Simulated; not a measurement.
# YS: enthalpy against pressure

YS, Fm-3m, a = 5.460 Å. The structure is a COD entry; whether it is the stable form wasn't checked. The program: PBEsol, PAW, 420 eV, Γ-centred 14×14×14 mesh on 2 atoms, Gaussian smearing 0.10 eV; no spin polarisation. Cell and atoms are relaxed at each pressure, and no other structure is tried, so the rows at high pressure may lie past a change of phase. y is the enthalpy over the state at zero pressure; there V0 = 20.350 Å³/atom. The pressures are the targets, met within 0.07 GPa.

```
P (GPa) y (eV/atom)
   -1.0      -0.1276
    0.0       0.0000
    1.0       0.1264
    4.0       0.4986
   12.0       1.4493
   25.0            ?
   50.0       5.4366
   90.0       9.0821
```

**Question.** Fit y = c1 P + c2 P² + c3 P³ to the other rows, say what c1 and c2 mean, and predict the missing value.

**Answer.** Least squares on the rows shown. y = 0.12569 P − 0.00041918 P² + 1.5982×10⁻⁶ P³. Since dH/dP = V, c1 is V0: 0.12569 eV/GPa × 160.2 = 20.136 Å³ against 20.350; c2 = −V0/(2B0) gives B0 = 150 GPa, where a Birch–Murnaghan fit to the volumes of the same runs (not shown) gives 104 GPa: a cubic over this range folds the higher terms into c2. Above P = −c2/(3 c3) = 87 GPa the cubic's slope, the volume, would rise with pressure, so the form fails there. At P = 25.0 the fit asked for gives 2.9052 eV/atom. The run gave 2.8945 eV/atom, so the fit is 0.0107 eV/atom too high, 0.12 % of the span of the series, against an rms of 0.0014 eV/atom on the fitted rows. With a term in P⁴ added, a fit to the same known rows predicts 2.8904 eV/atom, so most of the miss is curvature that the known rows already hold.

The cell has an odd number of electrons and ran without spin polarisation, so a magnetic or disproportionated state may lie lower. The mesh isn't the same in all rows (14×14×14, 16×16×16).

Run times: 8 of the runs behind this (inputs of 2 atoms) took 6.7 to 16 s of wall time each (median 8.8 s), on 1 to 2 threads of Arm Neoverse V1 or Arm Neoverse V2. Of these: PBEsol cell relaxation, 6.7 s on 2 threads. Launch command of the longest: `dft run input.yaml --threads 1 --pin off --max-ram 2560MiB --backend cpu --events-out ev --progress --plain --runs-dir out`. The hosts were shared, and the program was a development build.
